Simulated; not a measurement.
**EuCd2Sb2 under changes of volume**

One of the cells (30.032 Å³/atom); the others are scaled copies at fixed shape and fractional positions:

```
Eu Sb Cd
1.0
     4.74392    0.00000    0.00000
    -2.37196    4.10836    0.00000
     0.00000    0.00000    7.70452
Eu Sb Cd
1 2 2
Direct
  0.00000 0.00000 0.00000
  0.33333 0.66667 0.24559
  0.66667 0.33333 0.75441
  0.33333 0.66667 0.63470
  0.66667 0.33333 0.36530
```

The cell is a database's computed one.

| Quantity | Value |
| --- | --- |
| Program | unnamed code |
| Functional | PBEsol |
| Potentials or basis | built-in PAW |
| Cutoff | 420 eV (not typed: the program's choice for these potentials) |
| k mesh | 7 × 7 × 4 |
| Occupations | fermi-dirac, width 0.05 eV |
| Spin | collinear spin, ferromagnetic start |
| Starting moments | [7.0, 0.0, 0.0, 0.0, 0.0] μB |

```tsv
volume (Å³/atom)	energy over the lowest point (meV/atom)	pressure (GPa)	largest force (eV/Å)
28.230	?	?	?
28.831	0.00	-0.3	0.143
29.431	2.99	-1.3	0.077
30.032	9.27	-2.1	0.018
30.632	18.47	-2.8	0.035
31.233	30.26	-3.5	0.083
31.834	44.34	-4.0	0.127
```

What does the run at 28.230 Å³/atom give?

Energy over the lowest point 0.71 meV/atom; pressure 0.7 GPa; largest force 0.216 eV/Å.

Worked out: A Birch-Murnaghan fit of order 3 (a polynomial in V^(-2/3)) to the other rows has its minimum at 28.64 Å³/atom, just outside them, with B0 = V·E''(V) = 49 GPa and B' = 4.8 at fixed shape and positions, which overstates the stiffness. It gives 0.73 meV/atom at 28.230 Å³/atom, against the run's 0.71, and -dE/dV = 0.7 GPa, against 0.7.

Energies are extrapolated to zero smearing.

Caveats: a cell with one magnetic atom can't hold antiferromagnetic order, which such compounds often take; without U or exact exchange the f levels are misplaced, which can close gaps and shift moments and volumes; the PAW data sets come from PBE, with cores solved anew for the run's functional, which leaves a small shift of forces and pressure.

Time and hardware: 7 timed runs behind this (PBEsol single point; inputs of 5 atoms) took 24 to 36 s of wall time each (median 25 s), on 2 threads of Arm Neoverse V1. Launch command: `dft run input.yaml --threads 2 --pin off --max-ram 5632MiB --backend cpu --events-out ev --progress --plain --runs-dir out`. The hosts were shared with other jobs. The program was a development build.
